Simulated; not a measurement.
# MgBr2: a ladder of calculations

Cell of run 1: a Materials Project structure (computed, not necessarily an observed phase), taken as it stands.

```
Mg Br
1.0
     3.85747    0.00000    0.00000
    -1.92873    3.34067    0.00000
     0.00000    0.00000    6.40192
Mg Br
1 2
Direct
  0.00000 0.00000 0.00000
  0.33333 0.66667 0.23348
  0.66667 0.33333 0.76652
```

Atoms are numbered from 1 in the order listed; like atoms form one site, named after its first atom.

Relaxed positions (PBE, cell held):

```
CELL_PARAMETERS angstrom
3.85747 0.00000 0.00000
-1.92873 3.34067 0.00000
0.00000 0.00000 6.40192
ATOMIC_POSITIONS crystal
Mg 0.00000 0.00000 0.00000
Br 0.33333 0.66667 0.23490
Br 0.66667 0.33333 0.76510
```

All runs are DFT with the program (plane waves and PAW, scalar-relativistic unless spin–orbit coupling is named, Γ-centred meshes, Fermi–Dirac smearing where given) in this cell.

Run 1: PBE, atoms as given; 420 eV, 10×10×5 k-points, smearing 0.01 eV.
Run 2: r2SCAN, atoms as given; 500 eV, 10×10×5 k-points, smearing 0.01 eV.
Run 3: PBE, atoms relaxed; 420 eV, 10×10×5 k-points, smearing 0.01 eV.
Run 4: r2SCAN, at the relaxed atoms; 500 eV, 10×10×5 k-points, smearing 0.01 eV.

```csv
run,Mg V_zz (η),Br V_zz (η)
1,0.17 (0.00),-4.02 (0.00)
2,?,?
3,0.15 (0.00),-3.69 (0.00)
4,0.13 (0.00),-3.47 (0.00)
```

V_zz in 10²¹ V/m².

(1) Estimate the row of run 2.

Answers

(1) Mg: 0.15 (0.00); Br: -3.80 (0.00). It lies nearest to run 3, from whose tensors on these sites it differs by 0.11 at most (largest principal value of the difference, on Br). Taken one at a time, the positions of the atoms (as given or relaxed) move the tensors on these sites by up to 0.33 (largest principal value of the change, on Br), the functional (r2SCAN with its higher cutoff) by 0.23 (Br).

Time and hardware: 4 timed runs behind this (inputs of 3 atoms) took 5.8 to 13 s of wall time each, on one thread of Arm Neoverse V2. Launch command: `dft run input.yaml --threads 1 --pin off --max-ram 3072MiB --backend cpu --events-out ev --progress --plain --runs-dir out`. The hosts were shared with other jobs. The program was a development build.
